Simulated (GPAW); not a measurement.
Runs of GPAW 26.7.0 on SnSe2. It takes space group P-3m1 (No. 164, trigonal). Conventional cell: a = 3.811 Å, b = 3.811 Å, c = 6.136 Å, α = 90.00°, β = 90.00°, γ = 120.00°. Around Sn (site symmetry -3m) lie 6 Se at 2.68 Å. Around Se (site symmetry 3m) lie 3 Sn at 2.68 Å. 

```csv
task,level,potentials or basis,cell,k mesh,cutoff (eV),maxiter,optimizer,fmax,max steps,target pressure,grid spacing,other keys,mesh quality,gap on the mesh (eV),pressure (GPa),largest force (eV/Å)
single point,B3LYP,"GPAW PAW data sets (gpaw-data 1.2.1), pw",as given,3 × 3 × 2,450,60,-,-,-,-,-,-,coarse,(a),-,-
relaxation of cell and atoms,PBE,"GPAW PAW data sets (gpaw-data 1.2.1), pw",relaxed to 1 GPa,6 × 6 × 3,600,150,LBFGS,0.02 eV/Å,100,1 GPa,-,-,not flagged,0.69,1.0,0.01
band structure,PBE,"GPAW PAW data sets (gpaw-data 1.2.1), fd",as given,6 × 6 × 3,-,150,-,-,-,-,0.16 Å,-,not flagged,0.78,-,0.70
single point,PBE,"GPAW PAW data sets (gpaw-data 1.2.1), pw",as given,6 × 6 × 3,1200,80,-,-,-,-,-,"several, not listed",not flagged,0.78,5.4,(b)
relaxation of cell and atoms,OLYP,"PAW data sets generated in the run's folder for this functional, pw",relaxed to 2 GPa,6 × 6 × 3,600,150,BFGS,0.05 eV/Å,100,2 GPa,-,-,not flagged,0.99,2.1,0.01
```

Alike in all rows: no spin polarisation; smearing fermi-dirac 0.05 eV.

Task: Estimate the missing entries.

Result: (a) 2.21; (b) 0.73.

Caveats: some runs use coarse meshes; spin-orbit coupling is left out, which moves the levels of the heavy elements; this functional lacks dispersion, which binds the layers, so the pressure and a relaxed spacing across them are unreliable; an odd mesh through Γ misses points on the zone boundary, where band edges often lie (some runs); the real-space grid changes only in steps as the cell moves (some runs); exact exchange converges slowly with the k mesh, and this mesh is small (some runs); the PAW data sets were made with another functional, which shifts forces and pressure a little (some runs); the real-space grid adds noise to forces (some runs).

A k mesh can miss the band edges, and the runs leave out spin-orbit coupling on Se, Sn.

Wall-clock times with 3 atoms in the input: PBE single point, 43 s; OLYP cell relaxation, 4 min; PBE cell relaxation, 4.9 min; PBE band structure, 8.7 min; B3LYP single point, 16 min. They ran on one thread of Arm Neoverse V1 or Arm Neoverse V2. Each time covers all that its run computed. The hosts were shared with other jobs.
